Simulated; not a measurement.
Crystal: NbB2.

```
Nb B
1.0
     3.08600    0.00000    0.00000
    -1.54300    2.67255    0.00000
     0.00000    0.00000    3.30600
Nb B
1 2
Direct
  0.00000 0.00000 0.00000
  0.66667 0.33333 0.50000
  0.33333 0.66667 0.50000
```

* Program: an electronic-structure code
* Task: single point
* Functional: PBEsol
* Potentials or basis: built-in PAW
* Cutoff: 420 eV (not typed: the program's choice for these potentials)
* k mesh: 10 × 10 × 8
* Occupations: fermi-dirac, width 0.05 eV
* Spin: no spin polarisation

On this cell: pressure 0.5 GPa; largest force under 0.003 eV/Å; band gap on the k mesh none (metal or under the smearing width).

The same run follows on a disturbed copy (atoms moved at random, drawn with an rms of 0.05 Å):

```
CELL_PARAMETERS angstrom
3.08600 0.00000 0.00000
-1.54300 2.67255 0.00000
0.00000 0.00000 3.30600
ATOMIC_POSITIONS crystal
Nb 0.99811 0.99417 0.01043
B 0.66036 0.33009 0.49481
B 0.34040 0.65553 0.51806
```

Problem. What changes?

Solution. The energy (extrapolated to zero smearing) moves by +13.7 meV/atom; pressure 1.0 GPa; largest force 0.931 eV/Å; band gap on the k mesh none (metal or under the smearing width).

Forces on the atoms (eV/Å):
```
Nb   0.104 -0.039 -0.202
B    0.682 -0.300  0.558
B   -0.786  0.339 -0.356
```

Stress tensor (GPa, compression positive):
```
 1.98 -0.27  0.09
-0.27  1.63 -0.03
 0.09 -0.03 -0.59
```

Caveats: the PAW data sets come from PBE, with cores solved anew for the run's functional, which leaves a small shift of forces and pressure.

Time and hardware: of two timed runs behind this (PBEsol single point; inputs of 3 atoms), the shorter took 2.3 s of wall time and the longer 31 s, on one thread of Intel Xeon at 2.3 GHz. Launch command: `dft run input.yaml --threads 1 --pin off --max-ram 3584MiB --backend cpu --events-out ev --progress --plain --runs-dir out`. The hosts were shared with other jobs. The program was a development build.
